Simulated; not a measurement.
## Charge transition levels of the F interstitial in Na₂S, term by term

Computed with an electronic-structure code, DFT PBE, scalar-relativistic, plane waves, PAW. Run with 420 eV cutoff, 2×2×2 k-mesh, shifted by half a step, Gaussian smearing of 0.01 eV, collinear spin in charge 0 alone.

Host crystal, relaxed:

```
CELL_PARAMETERS angstrom
0.00000 3.28363 3.28363
3.28363 0.00000 3.28363
3.28363 3.28363 0.00000
ATOMIC_POSITIONS crystal
Na 0.25000 0.25000 0.25000
Na 0.75000 0.75000 0.75000
S 0.00000 0.00000 0.00000
```

The F interstitial was set at (0.500, 0.500, 0.500) of the host cell, in a supercell of 48 sites (1133 Å³), relaxed at fixed cell in each charge q. The host's Kohn–Sham gap is 2.45 eV and its static dielectric constant 7.0 (mean). For each charge: the supercell's free energy over the neutral one with q electrons exchanged at the valence band top, F(q) − F(0) + qE_v; the image-charge term; and the term that aligns the potential far from the defect with the host's.

| q | F(q) − F(0) + qE_v (eV) | image charge (eV) | alignment (eV) |
| --- | --- | --- | --- |
| 0 | 0.000 | 0.000 | 0.000 |
| -1 | 0.005 | 0.283 | -0.124 |

**Question.** Add the terms and find the levels between neighbouring charges, ε(q/q′) = [A(q′) − A(q)]/(q − q′), with and without the two corrections.

**Answer.** A(q): 0.000 eV for 0, 0.164 eV for -1.
```json
{"level": "(0/-1)", "corrected (eV over E_v)": "0.16", "uncorrected (eV)": "0.00"}
```

As a check, a point charge in a simple cubic cell of this volume has q²αe²/(2εL) = 0.278 q² eV (e² = 14.40 eV Å, α = 2.837, L = 10.42 Å); the shape of the real cell can change it somewhat. The term grows as q², so it pushes donor levels down and acceptor levels up.

**Question.** Which of these charges is lowest with the Fermi level at the valence band top, at mid-gap and at the conduction band bottom?

**Answer.** The line A(q) + qE_F that lies lowest gives the charge: 0 at E_F = 0.00 eV, -1 at E_F = 1.22 eV, -1 at E_F = 2.45 eV. In charge 0 the cell has partly filled levels, from a carrier spread over the host's bands, a defect level that the small cell broadens into a band, or a degenerate defect level that the symmetric start can't split, so the levels beside it are doubtful. Charges beyond those computed could lie lower near the band edges.

**Question.** The neutral defect forms at -1.98 eV with atoms taken from and returned to the elements. What are the formation energies at those three Fermi levels, and what share of sites would hold the defect at 1200 K with E_F at mid-gap, if the host still stood at that temperature?

**Answer.** E_f = E_f(0) + A(q) + qE_F = -1.98, -3.04, -4.27 eV. With E_f this low the dilute formula fails: the defect would form in large numbers and pin the Fermi level, or these chemical potentials lie outside the host's range of stability. This is the F-rich limit; a poorer supply of F, or a competing compound of it, raises E_f. The small cell and the narrow Kohn–Sham gap leave errors of tenths of an eV or more.

Cost: 6 of the runs behind this took 2.2 s to 10 min of wall time each (median 18 s), on 1 to 10 threads of various Arm Neoverse and Intel Xeon processors (where recorded). For example: PBE single point (48 atoms), 11 s on 4 threads; PBE relaxation (2 runs, 49 atoms), 33 s to 10 min each on 4 threads. Launch command of the longest: `dft run input.yaml --threads 4 --pin off --max-ram 6144MiB --backend cpu --events-out ev --progress --plain --runs-dir out`. Each time covers all that its run computed. Some machines were shared with other jobs. The program was a development build.
